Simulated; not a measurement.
Crystal: HgSe.

```xyz
2
Lattice="0.0000 2.9046 2.9046 2.9046 0.0000 2.9046 2.9046 2.9046 0.0000" Properties=species:S:1:pos:R:3 pbc="T T T"
Hg    0.0000    0.0000    0.0000
Se    2.9046    2.9046    2.9046
```

Measurements of this composition are mostly on another form, of space group No. 216.

| Property | Result |
| --- | --- |
| Program | unnamed code |
| Task | relaxation of cell and atoms |
| Functional | BLYP |
| Dispersion | D3(BJ) |
| Potentials or basis | built-in PAW |
| Cutoff | 420 eV (not typed: the program's choice for these potentials) |
| k mesh | 8 × 8 × 8 |
| Occupations | fermi-dirac, width 0.05 eV |
| Spin | no spin polarisation |

At the start: volume 24.51 Å³/atom.

Question: How do energy, volume and symmetry change on relaxing?

Answer: It ends after 5 steps and the volume is 23.79 Å³/atom (-2.9 %); space group Fm-3m (No. 225, to 0.05 Å).

The path:
| step | energy change (eV) | largest force (eV/Å) | volume (Å³) |
| --- | --- | --- | --- |
| 1 | 0.0000 | 0.0000 | 49.01 |
| 2 | -0.0057 | 0.0000 | 46.77 |
| 3 | -0.0083 | 0.0000 | 47.63 |
| 4 | -0.0083 | 0.0000 | 47.58 |
| 5 | -0.0080 | 0.0000 | 47.58 |

Final structure:
```xyz
2
Lattice="0.0000 2.8761 2.8761 2.8761 0.0000 2.8761 2.8761 2.8761 0.0000" Properties=species:S:1:pos:R:3 pbc="T T T"
Hg    0.0000    0.0000    0.0000
Se    2.8761    2.8761    2.8761
```

Caveat: the plane-wave basis is chosen anew once the cell has moved, so the energies of steps on either side of that aren't comparable; pairwise dispersion overbinds metals, which lowers pressure and volume; the PAW data sets come from PBE, with cores solved anew for the run's functional, which leaves a small shift of forces and pressure.

The BLYP+D3(BJ) cell relaxation behind this (2 atoms in its input) took 5.8 s of wall time on 2 threads of Arm Neoverse V1, with a peak memory of 0.34 GiB. The command was `dft run input.yaml --threads 2 --pin off --max-ram 5632MiB --backend cpu --events-out ev --progress --plain --runs-dir out`. The host was shared with other jobs. The program was a development build.
